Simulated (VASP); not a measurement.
The system is La3Tl.

```
Tl La
1.0
     5.06000    0.00000    0.00000
     0.00000    5.06000    0.00000
     0.00000    0.00000    5.06000
Tl La
1 3
Cartesian
  0.0000 0.0000 0.0000
  2.5300 2.5300 0.0000
  2.5300 0.0000 2.5300
  0.0000 2.5300 2.5300
```

| Quantity | Value |
| --- | --- |
| Program | VASP 6.6.1 |
| Task | relaxation of cell and atoms |
| Functional | PBE |
| Dispersion | D3 |
| Potentials or basis | VASP PAW PBE potentials, release 64 (Tl_d, La) |
| Cutoff | 600 eV |
| k mesh | 4 × 4 × 4 |
| Occupations | methfessel-paxton, width 0.2 eV |
| Spin | spin-orbit coupling, no magnetisation |

At the start: pressure -1.7 GPa; volume 32.39 Å³/atom.

How do energy, volume and symmetry change on relaxing?

Over 3 steps the energy falls by 7.7 meV/atom and the volume is 31.01 Å³/atom (-4.3 %); space group Pm-3m (No. 221, to 0.05 Å).

The path:
```
step  energy change (eV)  largest force (eV/Å)  pressure (GPa)  volume (Å³)
   1              0.0000                0.0000           -1.72       129.55
   2             -0.0300                0.0000            0.32       123.14
   3             -0.0309                0.0000            0.00       124.03
```

Final structure:
```
CELL_PARAMETERS angstrom
4.98700 0.00000 0.00000
0.00000 4.98700 0.00000
0.00000 0.00000 4.98700
ATOMIC_POSITIONS crystal
Tl 0.00000 0.00000 0.00000
La 0.50000 0.50000 0.00000
La 0.50000 0.00000 0.50000
La 0.00000 0.50000 0.50000
```

Run time: the PBE+D3 cell relaxation with spin-orbit coupling behind this (4 atoms in its input) took 7.2 min on one MPI rank of Intel Xeon Platinum 8488C (Sapphire Rapids). The command was `mpirun -np 1 vasp_ncl > vasp.out`. The host was shared, so the time is rough.
